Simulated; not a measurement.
A run of the program:

File input.yaml:

```yaml
crystal:
  lattice:
    - [5.187, 0.0, 0.0]
    - [0.0, 3.093, 0.0]
    - [0.0, 0.0, 5.793]
  atoms:
    - { symbol: Fe, position: [0.492351, 0.752357, 0.296094], spin: 3.0 }
    - { symbol: Fe, position: [0.500631, 0.252975, 0.702867], spin: 3.0 }
    - { symbol: Fe, position: [0.014432, 0.254269, 0.797904], spin: 3.0 }
    - { symbol: Fe, position: [0.99342, 0.749785, 0.189233], spin: 3.0 }
    - { symbol: P, position: [0.308535, 0.763, 0.932685] }
    - { symbol: P, position: [0.689081, 0.250493, 0.066975] }
    - { symbol: P, position: [0.183939, 0.247727, 0.432695] }
    - { symbol: P, position: [0.805263, 0.766741, 0.573185] }
hamiltonian:
  xc: pbesol
  pseudopotentials: { kind: paw }
magnetization:
  spin_polarized: true
kpoints:
  mp_grid: { grid: [5, 9, 5] }
scf:
  occupations: { method: fermi_dirac, width: 0.05 }
output:
  forces: true
  stress: true
  eigenvalues: true
```

Potentials or basis: built-in PAW.

Command:

```bash
$ dft run input.yaml --threads 4 --pin off --max-ram 11264MiB --backend cpu --events-out ev --progress --plain --runs-dir out
```

Hardware: 4 threads of Arm Neoverse V1, with other jobs on the host.

**Question.** Estimate the wall time of this run.

**Answer.** Wall time 5 min on 4 threads of Arm Neoverse V1, on a shared host, peak memory 3.3 GiB. Counts: scf iterations 27, plane waves 1817, k points 113, bands 58.
